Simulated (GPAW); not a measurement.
Set up this calculation in GPAW 26.7.0, as an ASE script.

| Quantity | Value |
| --- | --- |
| Task | equation of state |
| Functional | r2SCAN |
| Potentials or basis | GPAW PAW data sets (gpaw-data 1.2.1) |
| Cutoff | 800 eV |
| Basis | pw |
| k mesh | 9 × 9 × 9 |
| Occupations | fermi-dirac, width 0.05 eV |
| Spin | no spin polarisation |
| Maxiter | 150 |
| Eos scales | [0.94, 0.96, 0.98, 1.0, 1.02, 1.04, 1.06] |

The system is SnO2.

```
Sn O
1.0
     0.00000    2.57415    2.57415
     2.57415    0.00000    2.57415
     2.57415    2.57415    0.00000
Sn O
1 2
Cartesian
  0.0000 0.0000 0.0000
  3.8612 3.8612 3.8612
  1.2871 1.2871 1.2871
```

Measurements of this composition are mostly on another form, of space group No. 136.

These files were run (other wordings do the same):

run.py

```python
from ase import Atoms
from ase.eos import EquationOfState
from ase.io import Trajectory
from ase.units import GPa
from gpaw import GPAW, PW

atoms = Atoms(['Sn', 'O', 'O'],
              cell=[[0.0, 2.57415, 2.57415],
                    [2.57415, 0.0, 2.57415],
                    [2.57415, 2.57415, 0.0]],
              scaled_positions=[[0.0, 0.0, 0.0],
                                [0.75, 0.75, 0.75],
                                [0.25, 0.25, 0.25]],
              pbc=True)

traj = Trajectory('eos.traj', 'w')
volumes, energies = [], []
for x in [0.94, 0.96, 0.98, 1.0, 1.02, 1.04, 1.06]:
    a = atoms.copy()
    a.set_cell(atoms.cell * x**(1 / 3), scale_atoms=True)
    calc = GPAW(mode=PW(800),
                xc='MGGA_X_R2SCAN+MGGA_C_R2SCAN',
                kpts={'size': (9, 9, 9), 'gamma': True},
                occupations={'name': 'fermi-dirac', 'width': 0.05},
                nbands=24,
                convergence={'density': 1e-05, 'energy': 1e-05},
                maxiter=150,
                txt=f'eos-{x:.2f}.txt')
    a.calc = calc
    energies.append(a.get_potential_energy(force_consistent=True))
    volumes.append(a.get_volume())
    p = -a.get_stress()[:3].mean() / GPa
    calc.write(f'eos-{x:.2f}.gpw')
    traj.write(a)
    print(f'{x:.2f} {volumes[-1]:10.4f} A^3 {energies[-1]:14.6f} eV {p:9.3f} GPa', flush=True)

v0, e0, B = EquationOfState(volumes, energies, eos='birchmurnaghan').fit()
print(f'V0 = {v0:.4f} A^3, E0 = {e0:.6f} eV, B0 = {B / GPa:.2f} GPa')
```

Potentials or basis: GPAW PAW data sets (gpaw-data 1.2.1), pw.

The run is started by

```bash
$ OMP_NUM_THREADS=1 python run.py
```

Results of the run:

```
Equilibrium volume : 10.81 Å³/atom (rough: see the caveat)
Bulk modulus       : 226 GPa (rough)
```

Caveat: the PAW data sets were made with another functional, which shifts forces and pressure a little.

Run time: 7.6 min on 1 thread of Arm Neoverse V2 (shared host), peak memory 0.84 GiB.
